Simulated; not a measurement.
MnO: the effect of functional

MnO:

```
Mn O
1.0
     0.00000    2.26752    2.26752
     2.26752    0.00000    2.26752
     2.26752    2.26752    0.00000
Mn O
1 1
Direct
  0.00000 0.00000 0.00000
  0.50000 0.50000 0.50000
```

The cell is a database's computed one.

The cell isn't the ideal one: volume scaled by 1.06.

Alike in all runs:

```yaml
Program: an electronic-structure code
Task: single point
Potentials_or_basis: all-electron LAPW, scalar-relativistic
Basis_error_allowed: 0.001 eV/atom
k_mesh: 10 × 10 × 10
Occupations: fermi-dirac, width 0.05 eV
Spin: collinear spin, ferromagnetic start
Starting_moments: "[4.0, 0.0] μB"
```

```csv
functional,cutoff,pressure (GPa),moment (μB)
LDA,310 eV (chosen from the basis error),?,?
PBEsol,310 eV (chosen from the basis error),-12.7,4.86
r2SCAN,311 eV (chosen from the basis error),-8.5,5.00
```

Task: What does the run with functional LDA give?

Result: Pressure -19.7 GPa; moment 4.79 μB.

Caveats: a cell with one magnetic atom can't hold antiferromagnetic order, which such compounds often take.

Runs at the PBE level aren't shown here.

Wall-clock times with 2 atoms in the input: PBEsol single point, 8.1 s on 2 threads of Arm Neoverse V2; LDA single point, 15 s on 2 threads of Arm Neoverse N1; r2SCAN single point, 29 s on 2 threads of Arm Neoverse N1. The times give a sense of scale, and aren't a controlled comparison. The hosts were shared, and the program was a development build.
